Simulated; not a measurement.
## MoPt: the effect of functional

Crystal: MoPt.

```
Pt Mo
1.0
     2.87681    0.00000    0.00000
    -1.43841    2.49139    0.00000
     0.00000    0.00000    4.61588
Pt Mo
1 1
Direct
  0.33333 0.66667 0.50000
  0.66667 0.33333 0.00000
```

The cell comes from a database or a generator and needn't be the stable form of this composition.

The cell isn't the ideal one: volume scaled by 1.06.

Alike in all runs:

* Program: an electronic-structure code
* Task: single point
* Potentials or basis: built-in PAW
* k mesh: 11 × 11 × 6
* Occupations: fermi-dirac, width 0.05 eV
* Spin: no spin polarisation

```csv
functional,cutoff,pressure (GPa)
LDA,420 eV (not typed: the program's choice for these potentials),-27.4
PBEsol,420 eV (not typed: the program's choice for these potentials),?
r2SCAN,500 eV (not typed: the program's choice for these potentials),-19.3
```

Task: What does the run with functional PBEsol give?

Result: Pressure -23.0 GPa.

Caveats: the PAW data sets come from PBE, with cores solved anew for the run's functional, which leaves a small shift of forces and pressure.

Wall times with 2 atoms in the input: PBEsol single point, 1.6 s; LDA single point, 1.9 s; r2SCAN single point, 7.1 s. They ran on 2 threads of Intel Xeon at 2.7 GHz. The times give a sense of scale, and aren't a controlled comparison. The hosts were shared, and the program was a development build.
